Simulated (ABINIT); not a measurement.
Here is an ABINIT 10.8.3 (patched build) calculation.

File run.abi:

```
pp_dirpath "./"
pseudos "O.GGA_PBE-JTH.xml, Li.GGA_PBE-JTH.xml"

acell 3*1.0
rprim
     0.0000000000     4.3971175137     4.3971175137
     4.3971175137     0.0000000000     4.3971175137
     4.3971175137     4.3971175137     0.0000000000
ntypat 2
znucl 8 3
natom 3
typat 1 2 2
xcart
     0.0000000000     0.0000000000     0.0000000000
     2.1985587568     2.1985587568     2.1985587568
     6.5956762705     6.5956762705     6.5956762705

ecut 28.0
pawecutdg 50.0
pawxcdev 0

kptopt 1
ngkpt 10 10 10
nshiftk 1
shiftk 0.0 0.0 0.0

ixc -116133

nband 10
occopt 3
tsmear 0.05 eV

nstep 100
tolvrs 1.0e-9

iomode 3
prtwf 0
prteig 0
prtebands 0
enunit 1
prtden 1
prtvha 1
prtvclmb 1
prtpot 1
```

Potentials or basis: JTH PAW PBE v2.0.

Command:

```console
$ abinit run.abi > log 2>&1
```

Question: Predict the pressure.

Answer: -3.7 GPa.

Question: What does it give for the band gap on the k mesh?

Answer: 4.78 eV, indirect (least direct gap 4.98 eV).

Caveat: the PAW data sets were made with another functional, which shifts forces and pressure a little. A k mesh can miss the band edges.

Cost: the PBEsol single point behind this (3 atoms in its input) needed 21 s of wall time on one thread of Arm Neoverse V2. The host was shared, so the time is rough.
